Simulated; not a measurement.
Two inputs for H8PtO6

Cell: a Materials Project structure (computed, not necessarily an observed phase), atoms as given.

Space group Cc (No. 9); a = 8.4135, b = 7.4026, c = 7.3123 Å, β = 94.49°.

```csv
site,Wyckoff,site symmetry,x,y,z
H1,4a,1,0.7487,0.1226,0.1524
H2,4a,1,0.3110,0.8355,0.1607
H3,4a,1,0.2561,0.1238,0.3525
H4,4a,1,0.5737,0.6832,0.2533
H9,4a,1,0.6809,0.0741,0.9077
H10,4a,1,0.4499,0.0123,0.4908
H13,4a,1,0.4877,0.4584,0.0167
H14,4a,1,0.5089,0.3424,0.2874
Pt,4a,1,0.2510,0.7531,0.4957
O19,4a,1,0.3157,0.7196,0.2353
O20,4a,1,0.6877,0.7188,0.2593
O23,4a,1,0.6644,0.0018,0.0180
O24,4a,1,0.3302,0.0146,0.4889
O27,4a,1,0.4743,0.3354,0.0736
O28,4a,1,0.5281,0.3444,0.4268
```

One atom of each set is listed; the run and its k-mesh use a cell of 30 atoms with edges of 5.60, 5.60, 7.31 Å.

Reference run. Level of theory: DFT, PBE, plane waves and PAW, scalar-relativistic, 420 eV cutoff, Γ-centred 4×4×3 k-points, Fermi–Dirac smearing 0.02 eV.

Problem. The input is changed as follows: `basis.ecutwfc`: not typed → 18.4 Ry; `crystal.symmetry`: not typed → {detect: false}. What happens to V_zz (10²¹ V/m²) and η?

Solution. 

```json
{"site": "H1", "V_zz reference": "1.24", "η reference": "0.33", "V_zz changed": "1.07", "η changed": "0.39"}
{"site": "H2", "V_zz reference": "2.43", "η reference": "0.13", "V_zz changed": "2.09", "η changed": "0.15"}
{"site": "H3", "V_zz reference": "0.76", "η reference": "0.27", "V_zz changed": "0.74", "η changed": "0.28"}
{"site": "H4", "V_zz reference": "3.36", "η reference": "0.08", "V_zz changed": "3.02", "η changed": "0.08"}
{"site": "H10", "V_zz reference": "2.81", "η reference": "0.06", "V_zz changed": "2.46", "η changed": "0.07"}
{"site": "Pt", "V_zz reference": "-28.0", "η reference": "0.76", "V_zz changed": "-26.7", "η changed": "0.72"}
{"site": "O19", "V_zz reference": "-12.53", "η reference": "0.20", "V_zz changed": "-11.04", "η changed": "0.18"}
{"site": "O20", "V_zz reference": "-12.16", "η reference": "0.35", "V_zz changed": "-10.83", "η changed": "0.34"}
{"site": "O23", "V_zz reference": "-11.45", "η reference": "0.72", "V_zz changed": "-10.15", "η changed": "0.70"}
{"site": "O24", "V_zz reference": "-10.65", "η reference": "0.59", "V_zz changed": "-9.50", "η changed": "0.58"}
{"site": "O27", "V_zz reference": "-12.36", "η reference": "0.79", "V_zz changed": "-10.94", "η changed": "0.78"}
{"site": "O28", "V_zz reference": "-12.65", "η reference": "0.80", "V_zz changed": "-11.19", "η changed": "0.79"}
```

The largest change of V_zz is on O19, from -12.53 to -11.04. In per cent, |V_zz| changes by -14 to -2 on H, -5 on Pt, -12 to -11 on O (all sites that start above 0.5). The table leaves out 3 of the 15 sites, with |V_zz| up to 3.46; their tensors move by 0.34 at most along any direction. The statements above cover all sites. At these positions the changed run has forces up to 0.8 eV/Å, so its atoms aren't at their own equilibrium. SCF iterations: 8 and 9. New warnings: cutoff below recommended. In the changed run the cutoff of 250 eV lies below the one recommended for these PAW files, so its values aren't converged ones.

On the reference run: Spin–orbit coupling is left out, which by the program's warning shifts gradients at and beside heavy atoms such as Pt by some per cent, and by up to a factor of two. The lattice is static: at room temperature water may turn and average the couplings of its hydrogen.

Of two timed runs behind this (inputs of 30 atoms), the shorter took 50 s of wall time and the longer 58 s, on one thread of Arm Neoverse V1. Launch command: `dft run input.yaml --threads 1 --pin off --max-ram 2560MiB --backend cpu --events-out ev --progress --plain --runs-dir out`. The hosts were shared, so the times are rough. The program was a development build.
